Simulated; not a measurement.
# Property card for SiO2

Theory: DFT PBE, scalar-relativistic, plane waves, PAW.

Settings: cutoff 420 eV, Γ-centred mesh 6×6×4 on the computed 9-atom cell, Gaussian smearing of 0.02 eV; no spin polarisation.

The structure is relaxed at this level of theory with its symmetry kept.

```
Si O
1.0
     5.01843    0.00000    0.00000
    -2.50922    4.34609    0.00000
     0.00000    0.00000    5.50950
Si O
3 6
Direct
  0.00000 0.47642 0.33333
  0.52358 0.52358 0.00000
  0.47642 0.00000 0.66667
  0.15837 0.74396 0.53898
  0.58559 0.84163 0.87232
  0.25604 0.41441 0.20565
  0.41441 0.25604 0.79435
  0.84163 0.58559 0.12768
  0.74396 0.15837 0.46102
```

Formation energy from the elements' standard states (uncorrected)?

-2.776 eV/atom.

Kohn–Sham band gap?

5.68 eV.

Löwdin character of the top 1 eV of the valence band?

O 2p 97 %.

Löwdin character of the lowest 1 eV of the conduction band?

Si 3s 47 %, O 2s 22 %, Si 3p 13 %, unprojected 12 %.

Bader charges (e)?

Si (3 in the cell) 3.30, O (6 in the cell) -1.65.

Cost: 1 run of about 3.1 core-minutes, on Intel Xeon Platinum 8175M (Skylake/Cascade Lake) (shared hosts).